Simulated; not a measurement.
In: the effect of functional

The system is In.

```
In
1.0
     3.40090    0.00000    0.00000
    -1.70045    2.94527    0.00000
     0.00000    0.00000    5.61719
In
2
Direct
  0.66667 0.33333 0.75000
  0.33333 0.66667 0.25000
```

This isn't the form of In at room conditions, which is tetragonal.

The cell isn't the ideal one: volume scaled by 1.06.

Alike in all runs:

```yaml
Program: an electronic-structure code
Task: single point
Potentials_or_basis: all-electron LAPW, scalar-relativistic
Basis_error_allowed: 0.001 eV/atom
k_mesh: 9 × 9 × 5
Occupations: fermi-dirac, width 0.05 eV
Spin: no spin polarisation
```

```csv
functional,cutoff,pressure (GPa)
LDA,160 eV (chosen from the basis error),-4.3
PBEsol,160 eV (chosen from the basis error),-3.0
r2SCAN,159 eV (chosen from the basis error),?
```

Problem. What does the run with functional r2SCAN give?

Solution. Pressure -2.2 GPa.

Wall-clock times with 2 atoms in the input: LDA single point, 9.2 s; PBEsol single point, 12 s; r2SCAN single point, 14 s. They ran on one thread of Intel Xeon at 2.7 GHz. Each time covers all that its run computed. The hosts were shared with other jobs. The program was a development build.
